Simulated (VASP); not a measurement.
A run of VASP 6.6.1 is set up as follows.

Contents of INCAR:

```
ALGO = Normal
CSHIFT = 0.1
EDIFF = 1E-6
ENCUT = 520
GGA = RP
ISIF = 2
ISMEAR = 0
IVDW = 11
LASPH = True
LCHARG = False
LOPTICS = True
LREAL = False
LWAVE = False
NBANDS = 60
NEDOS = 1000
NELM = 100
PREC = Accurate
SIGMA = 0.1
```

Contents of KPOINTS:

```
k-points
0
Gamma
  4 4 6
```

The input POSCAR:

```
K2PdBr4
1.0
    7.4090000000      0.0000000000      0.0000000000
    0.0000000000      7.4090000000      0.0000000000
    0.0000000000      0.0000000000      4.3090000000
Pd Br K
1 4 2
Direct
    0.0000000000      0.0000000000      0.0000000000
    0.2332300000      0.7667700000      0.0000000000
    0.7667700000      0.7667700000      0.0000000000
    0.7667700000      0.2332300000      0.0000000000
    0.2332300000      0.2332300000      0.0000000000
    0.0000000000      0.5000000000      0.5000000000
    0.5000000000      0.0000000000      0.5000000000
```

Potentials or basis: VASP PAW PBE potentials, release 64 (Pd, Br, K_sv).

Launch:

```console
$ cat potpaw_PBE.64/Pd/POTCAR potpaw_PBE.64/Br/POTCAR potpaw_PBE.64/K_sv/POTCAR > POTCAR
$ mpirun -np 1 vasp_std > vasp.out
```

Q: Predict the dispersion energy per atom.

A: -0.361 eV.

Q: What does it give for the largest force?

A: 0.464 eV/Å.

Q: What does it give for the band gap on the k mesh?

A: 1.24 eV, indirect (least direct gap 1.27 eV).

Stress tensor (GPa, compression positive):
```
2.41 0.00 0.00
0.00 2.41 0.00
0.00 0.00 1.14
```

Caveat: the PAW data sets were made with another functional, which shifts forces and pressure a little. As with any semilocal functional, this RPBE gap is likely too small.

Run time: the VASP run behind this (7 atoms in its input) took 5.8 min (wall time) on one MPI rank of AMD EPYC 7R43 (Zen 3). The host was shared with other jobs.
